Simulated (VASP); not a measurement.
# Ca3BiN in VASP: how settings move the PBE single point

Aim: see what changed inputs do to the PBE single point of Ca3BiN, database structure.

Code: VASP 6.6.1. PAW datasets, plane waves. Spin-unpolarised throughout; all numbers are computed.

## 1. The system as given

The cell comes from an earlier relaxation with r2SCAN in another program.

It is cubic, Pm-3m (No. 221); a = 4.886 Å in the conventional setting, 23.33 Å³ an atom. Near Ca stand 2 N at 2.44 Å and 4 Bi at 3.45 Å; near Bi stand 12 Ca at 3.45 Å; near N stand 6 Ca at 2.44 Å.

Coordinates:

```
CELL_PARAMETERS angstrom
4.88588 0.00000 0.00000
0.00000 4.88588 0.00000
0.00000 0.00000 4.88588
ATOMIC_POSITIONS crystal
Ca 0.50000 0.00000 0.50000
Ca 0.00000 0.50000 0.50000
Ca 0.50000 0.50000 0.00000
Bi 0.00000 0.00000 0.00000
N 0.50000 0.50000 0.50000
```

## 2. The reference run

INCAR reads:

```
ENCUT = 520.000000
SIGMA = 0.020000
EDIFF = 1.00e-07
GGA = PE
PREC = Accurate
IBRION = -1
ISIF = 2
ISMEAR = -1
NBANDS = 33
NELM = 120
NSW = 0
LASPH = .TRUE.
LCHARG = .FALSE.
LWAVE = .FALSE.
LREAL = .FALSE.
```

KPOINTS reads:

```
KPOINTS created by Atomic Simulation Environment
0
Gamma
6 6 6
0 0 0
```

POSCAR reads:

```
Ca Bi N
 1.0000000000000000
     4.8858810192049846   -0.0000000000000000   -0.0000000000000000
    -0.0000000000000000    4.8858810192049846    0.0000000000000000
    -0.0000000000000000    0.0000000000000000    4.8858810192049846
 Ca  Bi  N
   3   1   1
Cartesian
  2.4429405096024923 -0.0000000000000000  2.4429405096024923
 -0.0000000000000000  2.4429405096024923  2.4429405096024923
  2.4429405096024923  2.4429405096024923 -0.0000000000000000
  0.0000000000000000  0.0000000000000000  0.0000000000000000
  2.4429405096024923  2.4429405096024923  2.4429405096024923
```

A file KPOINTS_OPT adds named points for the levels; it doesn't enter the self-consistent loop.

Potentials: the recommended PBE PAW datasets, 50 valence electrons.

Started as:

```
mpirun -np 1 vasp_std
```

The closing lines of the self-consistent loop in OSZICAR:

```text
DAV:  15    -0.231351461314E+02   -0.43560E-06   -0.31504E-06  1942   0.154E-02    0.304E-03
DAV:  16    -0.231351457128E+02    0.41855E-06   -0.66313E-07  1420   0.610E-03    0.388E-04
DAV:  17    -0.231351456654E+02    0.47370E-07   -0.70811E-08  1066   0.287E-03
   1 F= -.23135146E+02 E0= -.23135145E+02  d E =-.106709E-05
```

It took 79 s on 1 MPI rank of Intel Xeon Platinum 8488C, shared host; peak memory 0.26 GiB.

Values of the reference: energy (σ→0) -23.1351 eV, pressure 1.06 GPa, gap on the mesh 0.36 eV.

## 3. Try 1

INCAR reads:

```
ENCUT = 520.000000
SIGMA = 0.020000
EDIFF = 1.00e-07
PREC = Accurate
IBRION = -1
ISIF = 2
ISMEAR = -1
NBANDS = 33
NSW = 0
LASPH = .TRUE.
LCHARG = .FALSE.
LWAVE = .FALSE.
LREAL = .FALSE.
IVDW = 10
METAGGA = MBJ
NELM = 88
```

KPOINTS is that of step 2.

POSCAR is that of step 2.

Started as:

```
mpirun -np 1 vasp_std
```

Printed to the terminal (iteration lines stand in OSZICAR):

```text
POSCAR found type information on POSCAR CaBiN
 POSCAR found :  3 types and       5 ions
 -----------------------------------------------------------------------------
|                                                                             |
|                                                                             |
|     You enforced a specific xc type in the INCAR file but a different       |
|     I HOPE YOU KNOW WHAT YOU ARE DOING!                                     |
|                                                                             |
 -----------------------------------------------------------------------------

 -----------------------------------------------------------------------------
|                                                                             |
|     EEEEEEE  RRRRRR   RRRRRR   OOOOOOO  RRRRRR      ###     ###     ###     |
|     E        R     R  R     R  O     O  R     R     ###     ###     ###     |
|     E        R     R  R     R  O     O  R     R     ###     ###     ###     |
|     EEEEE    RRRRRR   RRRRRR   O     O  RRRRRR       #       #       #      |
|     E        R   R    R   R    O     O  R   R                               |
|     E        R    R   R    R   O     O  R    R      ###     ###     ###     |
|     EEEEEEE  R     R  R     R  OOOOOOO  R     R     ###     ###     ###     |
|                                                                             |
|     vdw_forces_G: ERROR unsupported xc-functional:                          |
|      please define parameter VDW_SR for this functional                     |
|                                                                             |
|       ---->  I REFUSE TO CONTINUE WITH THIS SICK JOB ... BYE!!! <----       |
|                                                                             |
 -----------------------------------------------------------------------------

1
```

It took 0.9 s on 1 MPI rank of Intel Xeon Platinum 8488C, shared host.

Changed: IVDW = 10, METAGGA = MBJ, NELM = 88. Nothing is computed: VASP stops while setting up. Its message: «vdw_forces_G: ERROR unsupported xc-functional: please define parameter VDW_SR for this functional ---->  I REFUSE TO CONTINUE WITH THIS SICK JOB ... BYE!!! <----
» The functional is now the modified Becke-Johnson potential, on datasets made with PBE. It is a potential without an energy, so only its levels mean something.

## 4. Try 2

INCAR, as its differences from that of step 2:

```diff
@@ -14,2 +14,3 @@
 LWAVE = .FALSE.
-LREAL = .FALSE.
+LREAL = Auto
+ADDGRID = .TRUE.
```

KPOINTS is that of step 2.

POSCAR is that of step 2.

Started as:

```
mpirun -np 1 vasp_std
```

Printed to the terminal (iteration lines stand in OSZICAR):

```text
POSCAR found type information on POSCAR CaBiN
 POSCAR found :  3 types and       5 ions
 -----------------------------------------------------------------------------
|                                                                             |
|                                                                             |
|     You have a (more or less) 'small supercell' and for smaller cells       |
|     it is recommended to use the reciprocal-space projection scheme!        |
|     The real-space optimization is not efficient for small cells and it     |
|     is also less accurate ...                                               |
|     Therefore, set LREAL=.FALSE. in the INCAR file.                         |
|                                                                             |
 -----------------------------------------------------------------------------

 LDA part: xc-table for (Slater+PW92), standard interpolation
 POSCAR, INCAR and KPOINTS ok, starting setup
 FFT: planning ... GRIDC
 FFT: planning ... GRID_SOFT
 FFT: planning ... GRID
 WAVECAR not read
 entering main loop
```

OSZICAR:

```text
N       E                     dE             d eps       ncg     rms          rms(c)
DAV:   1     0.561469858612E+03    0.56147E+03   -0.24934E+04  1320   0.158E+03
DAV:   2     0.275925229422E+02   -0.53388E+03   -0.51859E+03  1383   0.472E+02
DAV:   3    -0.245138933873E+02   -0.52106E+02   -0.51480E+02  2130   0.138E+02
DAV:   4    -0.275859130899E+02   -0.30720E+01   -0.30533E+01  1912   0.296E+01
DAV:   5    -0.277814260376E+02   -0.19551E+00   -0.19542E+00  2240   0.692E+00    0.118E+01
DAV:   6    -0.234878721752E+02    0.42936E+01   -0.27881E+01  1612   0.161E+01    0.597E+00
DAV:   7    -0.232408999198E+02    0.24697E+00   -0.26033E+00  1671   0.791E+00    0.298E+00
DAV:   8    -0.231448946759E+02    0.96005E-01   -0.71413E-01  1863   0.675E+00    0.985E-01
DAV:   9    -0.231354740494E+02    0.94206E-02   -0.14621E-01  1775   0.189E+00    0.371E-01
DAV:  10    -0.231378306862E+02   -0.23566E-02   -0.25425E-02  2134   0.131E+00    0.180E-01
DAV:  11    -0.231363351607E+02    0.14955E-02   -0.47484E-03  1917   0.707E-01    0.516E-02
DAV:  12    -0.231364470235E+02   -0.11186E-03   -0.26022E-03  2093   0.427E-01    0.749E-02
DAV:  13    -0.231363625731E+02    0.84450E-04   -0.48728E-04  2031   0.207E-01    0.222E-02
DAV:  14    -0.231363614277E+02    0.11455E-05   -0.81128E-05  1781   0.416E-02    0.484E-03
DAV:  15    -0.231363618666E+02   -0.43892E-06   -0.31648E-06  1950   0.153E-02    0.306E-03
DAV:  16    -0.231363614467E+02    0.41985E-06   -0.67059E-07  1436   0.612E-03    0.394E-04
DAV:  17    -0.231363613986E+02    0.48135E-07   -0.69641E-08  1058   0.287E-03
   1 F= -.23136361E+02 E0= -.23136361E+02  d E =-.106690E-05
```

Parts of OUTCAR:

```text
k-points           NKPTS =     20   k-points in BZ     NKDIM =     20   number of bands    NBANDS=     33

   NELECT =      50.0000    total number of electrons

   dimension x,y,z NGX =    36 NGY =   36 NGZ =   36
   dimension x,y,z NGXF=    72 NGYF=   72 NGZF=   72

  energy-cutoff  :      520.00
  volume of cell :      116.63
      direct lattice vectors                 reciprocal lattice vectors
     4.885881019  0.000000000  0.000000000     0.204671378  0.000000000  0.000000000
     0.000000000  4.885881019  0.000000000     0.000000000  0.204671378  0.000000000
     0.000000000  0.000000000  4.885881019     0.000000000  0.000000000  0.204671378

 k-points in reciprocal lattice and weights: KPOINTS created by Atomic Simulation Env
   0.00000000  0.00000000  0.00000000       0.005
   0.16666667  0.00000000  0.00000000       0.028
   0.33333333  0.00000000  0.00000000       0.028
   0.50000000  0.00000000  0.00000000       0.014
   0.16666667  0.16666667  0.00000000       0.056
   0.33333333  0.16666667  0.00000000       0.111
   0.50000000  0.16666667  0.00000000       0.056
   0.33333333  0.33333333  0.00000000       0.056
[... 12 more k-points ...]

 E-fermi :   4.9487

 k-point     1 :       0.0000    0.0000    0.0000
  band No.  band energies     occupation
      1     -35.7830      2.00000
      2     -35.7097      2.00000
      3     -35.7097      2.00000
      4     -17.1542      2.00000
      5     -17.1542      2.00000
      6     -17.1542      2.00000
      7     -17.1491      2.00000
      8     -17.1491      2.00000
      9     -17.0015      2.00000
     10     -17.0015      2.00000
     11     -17.0015      2.00000
     12     -16.8630      2.00000
     13     -16.8630      2.00000
     14     -16.8630      2.00000
     15     -16.5480      2.00000
     16     -16.5480      2.00000
     17     -16.5480      2.00000
     18      -7.5834      2.00000
     19      -5.7393      2.00000
     20       3.2539      2.00000
     21       3.2539      2.00000
     22       3.2539      2.00000
     23       4.7636      1.99981
     24       4.7636      1.99981
     25       4.7636      1.99981
     26       5.1257      0.00029
     27       5.1257      0.00029
     28       5.7422      0.00000
     29       6.2780      0.00000
     30       6.2780      0.00000
     31       6.2780      0.00000
     32       8.9230      0.00000
     33       8.9230      0.00000

[... the tables of k-points 2 to 20 left out ...]

  Total        0.7981668      0.7981668      0.7981668     -0.0000000     -0.0000000      0.0000000
  in kB       10.9641658     10.9641658     10.9641658     -0.0000000     -0.0000000      0.0000000
  external PRESSURE =      10.9641658 kB  Pullay stress =       0.0000000 kB

 POSITION                                       TOTAL-FORCE (eV/Angst)
 -----------------------------------------------------------------------------------
      2.44294      0.00000      2.44294         0.000000      0.000000      0.000000
      0.00000      2.44294      2.44294         0.000000      0.000000      0.000000
      2.44294      2.44294      0.00000         0.000000      0.000000      0.000000
      0.00000      0.00000      0.00000         0.000000      0.000000      0.000000
      2.44294      2.44294      2.44294         0.000000      0.000000      0.000000
 -----------------------------------------------------------------------------------
    total drift:                                0.000000      0.000000      0.000000

  FREE ENERGIE OF THE ION-ELECTRON SYSTEM (eV)
  ---------------------------------------------------
  free  energy   TOTEN  =       -23.1363613986 eV

  energy  without entropy=      -23.1363603317  energy(sigma->0) =      -23.13636087
```

Run time: 99 s. Hardware: 1 MPI rank of Intel Xeon Platinum 8488C, shared host; peak memory 0.32 GiB.

Changed: LREAL = Auto, ADDGRID = .TRUE.. VASP runs to the end. Against the reference the energy moves by -0.2 meV/atom.

## 5. Try 3

INCAR reads:

```
ENCUT = 520.000000
EDIFF = 1.00e-07
GGA = PE
PREC = Accurate
IBRION = -1
ISIF = 2
NBANDS = 33
NSW = 0
LASPH = .TRUE.
LCHARG = .FALSE.
LWAVE = .FALSE.
LREAL = .FALSE.
ISMEAR = -5
SIGMA = 0.005
NELM = 51
```

KPOINTS is that of step 2.

POSCAR is that of step 2.

Started as:

```
mpirun -np 1 vasp_std
```

Printed to the terminal (iteration lines stand in OSZICAR):

```text
POSCAR found type information on POSCAR CaBiN
 POSCAR found :  3 types and       5 ions
 LDA part: xc-table for (Slater+PW92), standard interpolation
 POSCAR, INCAR and KPOINTS ok, starting setup
 FFT: planning ... GRIDC
 FFT: planning ... GRID_SOFT
 FFT: planning ... GRID
 WAVECAR not read
 entering main loop
```

OSZICAR:

```text
N       E                     dE             d eps       ncg     rms          rms(c)
DAV:   1     0.561490038908E+03    0.56149E+03   -0.24934E+04  1320   0.158E+03
DAV:   2     0.275940489648E+02   -0.53390E+03   -0.51881E+03  1383   0.472E+02
DAV:   3    -0.245124833384E+02   -0.52107E+02   -0.51480E+02  2130   0.138E+02
DAV:   4    -0.275846543882E+02   -0.30722E+01   -0.30535E+01  1912   0.296E+01
DAV:   5    -0.277801784661E+02   -0.19552E+00   -0.19543E+00  2240   0.692E+00    0.118E+01
DAV:   6    -0.234865577631E+02    0.42936E+01   -0.27881E+01  1612   0.161E+01    0.597E+00
DAV:   7    -0.232395723662E+02    0.24699E+00   -0.26009E+00  1671   0.790E+00    0.298E+00
DAV:   8    -0.231440103266E+02    0.95562E-01   -0.71746E-01  1863   0.677E+00    0.991E-01
DAV:   9    -0.231342596994E+02    0.97506E-02   -0.14809E-01  1775   0.190E+00    0.372E-01
DAV:  10    -0.231366440677E+02   -0.23844E-02   -0.25856E-02  2126   0.131E+00    0.181E-01
DAV:  11    -0.231351120884E+02    0.15320E-02   -0.49145E-03  1917   0.709E-01    0.512E-02
DAV:  12    -0.231352306776E+02   -0.11859E-03   -0.26064E-03  2093   0.423E-01    0.748E-02
DAV:  13    -0.231351468782E+02    0.83799E-04   -0.48553E-04  2039   0.207E-01    0.225E-02
DAV:  14    -0.231351455924E+02    0.12858E-05   -0.84282E-05  1781   0.420E-02    0.485E-03
DAV:  15    -0.231351460223E+02   -0.42993E-06   -0.33143E-06  1902   0.152E-02    0.291E-03
DAV:  16    -0.231351456124E+02    0.40996E-06   -0.60790E-07  1444   0.607E-03    0.410E-04
DAV:  17    -0.231351455574E+02    0.54926E-07   -0.66172E-08  1034   0.280E-03
   1 F= -.23135146E+02 E0= -.23135146E+02  d E =0.000000E+00
```

From OUTCAR:

```text
k-points           NKPTS =     20   k-points in BZ     NKDIM =     20   number of bands    NBANDS=     33

   NELECT =      50.0000    total number of electrons

   dimension x,y,z NGX =    36 NGY =   36 NGZ =   36
   dimension x,y,z NGXF=    72 NGYF=   72 NGZF=   72

  energy-cutoff  :      520.00
  volume of cell :      116.63
      direct lattice vectors                 reciprocal lattice vectors
     4.885881019  0.000000000  0.000000000     0.204671378  0.000000000  0.000000000
     0.000000000  4.885881019  0.000000000     0.000000000  0.204671378  0.000000000
     0.000000000  0.000000000  4.885881019     0.000000000  0.000000000  0.204671378

 k-points in reciprocal lattice and weights: KPOINTS created by Atomic Simulation Env
   0.00000000  0.00000000  0.00000000       0.005
   0.16666667  0.00000000  0.00000000       0.028
   0.33333333  0.00000000  0.00000000       0.028
   0.50000000  0.00000000  0.00000000       0.014
   0.16666667  0.16666667  0.00000000       0.056
   0.33333333  0.16666667  0.00000000       0.111
   0.50000000  0.16666667  0.00000000       0.056
   0.33333333  0.33333333  0.00000000       0.056
[... 12 more k-points ...]

 E-fermi :   4.8415

 k-point     1 :       0.0000    0.0000    0.0000
  band No.  band energies     occupation
      1     -35.7830      2.00000
      2     -35.7097      2.00000
      3     -35.7097      2.00000
      4     -17.1544      2.00000
      5     -17.1544      2.00000
      6     -17.1544      2.00000
      7     -17.1492      2.00000
      8     -17.1492      2.00000
      9     -17.0014      2.00000
     10     -17.0014      2.00000
     11     -17.0014      2.00000
     12     -16.8630      2.00000
     13     -16.8630      2.00000
     14     -16.8630      2.00000
     15     -16.5479      2.00000
     16     -16.5479      2.00000
     17     -16.5479      2.00000
     18      -7.5833      2.00000
     19      -5.7390      2.00000
     20       3.2539      2.00000
     21       3.2539      2.00000
     22       3.2539      2.00000
     23       4.7636      2.00000
     24       4.7636      2.00000
     25       4.7636      2.00000
     26       5.1258      0.00000
     27       5.1258      0.00000
     28       5.7421      0.00000
     29       6.2780      0.00000
     30       6.2780      0.00000
     31       6.2780      0.00000
     32       8.9231      0.00000
     33       8.9231      0.00000

[... the tables of k-points 2 to 20 left out ...]

  Total        0.7691424      0.7691424      0.7691424     -0.0000000     -0.0000000     -0.0000000
  in kB       10.5654668     10.5654668     10.5654668     -0.0000000     -0.0000000     -0.0000000
  external PRESSURE =      10.5654668 kB  Pullay stress =       0.0000000 kB

 POSITION                                       TOTAL-FORCE (eV/Angst)
 -----------------------------------------------------------------------------------
      2.44294      0.00000      2.44294         0.000000      0.000000      0.000000
      0.00000      2.44294      2.44294         0.000000      0.000000      0.000000
      2.44294      2.44294      0.00000         0.000000      0.000000      0.000000
      0.00000      0.00000      0.00000         0.000000      0.000000      0.000000
      2.44294      2.44294      2.44294         0.000000      0.000000      0.000000
 -----------------------------------------------------------------------------------
    total drift:                                0.000000      0.000000      0.000000

  FREE ENERGIE OF THE ION-ELECTRON SYSTEM (eV)
  ---------------------------------------------------
  free  energy   TOTEN  =       -23.1351455574 eV

  energy  without entropy=      -23.1351455574  energy(sigma->0) =      -23.13514556
```

Run time: 79 s. Hardware: 1 MPI rank of Intel Xeon Platinum 8488C, shared host; peak memory 0.25 GiB.

Changed: ISMEAR = -5, SIGMA = 0.005, NELM = 51. VASP runs to the end. Against the reference the energy moves by less than 0.1 meV/atom.

## 6. Comparison

| run | changed | ending | energy change (meV/atom) | pressure (GPa) | gap on the mesh (eV; negative: overlap) | electronic steps | time | usable |
| --- | --- | --- | --- | --- | --- | --- | --- | --- |
| ref. | – | converged | 0 | 1.1 | 0.36 | 17 | 79 s | yes |
| 1 | IVDW = 10, METAGGA = MBJ, NELM = 88 | refused | – | – | – | – | 0.9 s | no |
| 2 | LREAL = Auto, ADDGRID = .TRUE. | converged | -0.2 | 1.1 | 0.36 | 17 | 99 s | yes |
| 3 | ISMEAR = -5, SIGMA = 0.005, NELM = 51 | converged | 0.0 | 1.1 | 0.36 | 17 | 79 s | yes |

Of 3 altered inputs, 1 gave no result, 2 gave usable results. Among the usable ones with comparable energies, «LREAL = Auto, ADDGRID = .TRUE.» moves the energy most, by -0.2 meV/atom.

Spin-orbit coupling is left out, though the cell holds Bi; it can move the gap.
